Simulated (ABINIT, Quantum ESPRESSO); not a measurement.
Given: the input of a run of ABINIT 10.8.3 (patched build) on BiClO. 

run.abi

```
# Pseudopotentials
pp_dirpath "./"
pseudos "Bi.upf, Cl.upf, O.upf"

# Structure
acell 3*1.0 Angstrom
rprim
     3.8855100000     0.0000000000     0.0000000000
     0.0000000000     3.8855100000     0.0000000000
     0.0000000000     0.0000000000     7.3489000000
ntypat 3
znucl 83 17 8
natom 6
typat 1 1 2 2 3 3
xred
     0.0000000000     0.5000000000     0.6709600000
     0.5000000000     0.0000000000     0.3290400000
     0.5000000000     0.0000000000     0.8528000000
     0.0000000000     0.5000000000     0.1472000000
     0.5000000000     0.5000000000     0.5000000000
     0.0000000000     0.0000000000     0.5000000000

# Plane-wave basis
ecut 1142.878222 eV

# k points
kptopt 1
ngkpt 7 7 4
nshiftk 1
shiftk 0.0 0.0 0.0

# Exchange and correlation
ixc -116133

# Bands and occupations
nband 34
occopt 3
tsmear 0.00183747

# SCF cycle
nstep 100
tolvrs 1.0e-10

# Output
iomode 3
prtwf 0
prtden 0
prteig 0
prtebands 0
enunit 2
```

Potentials or basis: PseudoDojo NC SR PBEsol v0.4.1 standard.

The run is started by

```console
$ mpirun --bind-to none -np 4 abinit run.abi > log 2>&1
```

Task: What does the same run look like in Quantum ESPRESSO 7.5? Potentials or basis there: PseudoDojo 0.4.1 SR PBEsol standard, cutoff 1143 eV.

Result: As run (cutoffs and basis follow the program's own potentials, and thresholds, step limits or extra output files can differ):

The input pw.in:

```
&CONTROL
  calculation = 'scf'
  prefix = 'pwscf'
  outdir = './tmp'
  pseudo_dir = './pseudo'
  tprnfor = .true.
  tstress = .true.
  disk_io = 'low'
/
&SYSTEM
  ibrav = 0
  celldm(1) = 8
  nat = 6
  ntyp = 3
  ecutwfc = 84
  nbnd = 38
  occupations = 'smearing'
  smearing = 'fd'
  degauss = 0.00367493
/
&ELECTRONS
  conv_thr = 1.2d-09
  electron_maxstep = 120
  mixing_beta = 0.5
/
ATOMIC_SPECIES
Bi   208.9804 Bi.upf
Cl    35.4500 Cl.upf
O     15.9990 O.upf
CELL_PARAMETERS alat
  0.9178187193118   0.0000000000000   0.0000000000000
  0.0000000000000   0.9178187193118   0.0000000000000
  0.0000000000000   0.0000000000000   1.7359260396578
ATOMIC_POSITIONS crystal
Bi     0.0000000000    0.5000000000    0.6709600000
Bi     0.5000000000    0.0000000000    0.3290400000
Cl     0.5000000000    0.0000000000    0.8528000000
Cl     0.0000000000    0.5000000000    0.1472000000
O      0.5000000000    0.5000000000    0.5000000000
O      0.0000000000    0.0000000000    0.5000000000
K_POINTS automatic
7 7 4 0 0 0
```

pp_density.in

```
&INPUTPP
  prefix = 'pwscf'
  outdir = './tmp'
  filplot = 'density.dat'
  plot_num = 0
/
&PLOT
  nfile = 1
  filepp(1) = 'density.dat'
  iflag = 3
  output_format = 6
  fileout = 'density.cube'
/
```

File pp_potential.in:

```
&INPUTPP
  prefix = 'pwscf'
  outdir = './tmp'
  filplot = 'potential.dat'
  plot_num = 11
/
&PLOT
  nfile = 1
  filepp(1) = 'potential.dat'
  iflag = 3
  output_format = 6
  fileout = 'potential.cube'
/
```

pp_elf.in

```
&INPUTPP
  prefix = 'pwscf'
  outdir = './tmp'
  filplot = 'elf.dat'
  plot_num = 8
/
&PLOT
  nfile = 1
  filepp(1) = 'elf.dat'
  iflag = 3
  output_format = 6
  fileout = 'elf.cube'
/
```

Potentials or basis: PseudoDojo 0.4.1 SR PBEsol standard.

The run is started by

```sh
$ OMP_NUM_THREADS=1 mpirun -n 2 pw.x -nk 2 -in pw.in > pw.out
$ OMP_NUM_THREADS=1 mpirun -n 1 pp.x -in pp_density.in > pp_density.out
$ OMP_NUM_THREADS=1 mpirun -n 1 pp.x -in pp_potential.in > pp_potential.out
$ OMP_NUM_THREADS=1 mpirun -n 1 pp.x -in pp_elf.in > pp_elf.out
```

Both were run:

|  | ABINIT | Quantum ESPRESSO |
| --- | --- | --- |
| Pressure | 0.3 GPa | 0.2 GPa |
| Largest force | 0.190 eV/Å | 0.190 eV/Å |

Pressure is positive in compression.

Wall-clock times with 6 atoms in the input: PBEsol single point in Quantum ESPRESSO, 2 min on 2 MPI ranks of Arm Neoverse V2. The hosts were shared, so the times are rough.
